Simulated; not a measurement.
Runs of the program on CuAu3. Symmetry: Pm-3m, No. 221, cubic system. The conventional cell has a = 3.980 Å, b = 3.980 Å, c = 3.980 Å, α = 90.00°, β = 90.00°, γ = 90.00°. Au (site symmetry 4/mmm) is surrounded by 8 Au at 2.81 Å and 4 Cu at 2.81 Å. Cu (site symmetry m-3m) has 12 Au at 2.81 Å as nearest neighbours.

| task | level | cutoff (eV) | points for each segment of the path | gap on the mesh (eV) | pressure (GPa) |
| --- | --- | --- | --- | --- | --- |
| single point | r2SCAN0 | 500 | - | none | (a) |
| band structure | HSEsol | 420 | 4 | none | -0.9 |
| band structure | HSE06 | 420 | 4 | none | 4.7 |
| single point | HF | 420 | - | none | 22.5 |
| single point | PBEsol0 | 420 | - | none | -0.8 |
| band structure | HSE03 | 420 | 4 | none | (b) |
| single point | PBE0 | 420 | - | none | 5.3 |
| single point | B3LYP | 420 | - | none | 14.8 |
| single point | r2SCANh | 500 | - | none | (c) |
| single point | r2SCAN50 | 500 | - | none | 2.8 |

Alike in all rows: potentials or basis built-in PAW; no spin polarisation; cell as given; k mesh 4 × 4 × 4; smearing fermi-dirac 0.05 eV; the mesh is coarse, so values aren't converged.

Estimate the missing entries.

(a) 3.0; (b) 5.0; (c) 3.4.

Caveats: all runs use coarse meshes; the PAW data sets come from PBE, with cores solved anew for the run's functional, which leaves a small shift of forces and pressure; the thresholds are loose for stress; spin-orbit coupling is left out, which moves the levels of the heavy elements (some runs); so large a pressure means that the cell lies far from this level's equilibrium, or that cutoff or potentials fall short (some runs).

A k mesh can miss the band edges, and the runs leave out spin-orbit coupling on Au.

A gap of «none» marks a metal or a gap under the smearing width.

Cost: 10 timed runs behind this (inputs of 4 atoms) took 23 to 81 s of wall time each (median 40 s), on 2 threads of AMD EPYC 7R13 (Zen 3) or Arm Neoverse V1, plus one NVIDIA H100 GPU for 9 of the runs. Among them: r2SCANh single point, 23 s on one NVIDIA H100 GPU, with 2 threads; HSE06 band structure, 81 s on one NVIDIA H100 GPU, with 2 threads. The times give a sense of scale, and aren't a controlled comparison. The hosts were shared with other jobs. The program was a development build.
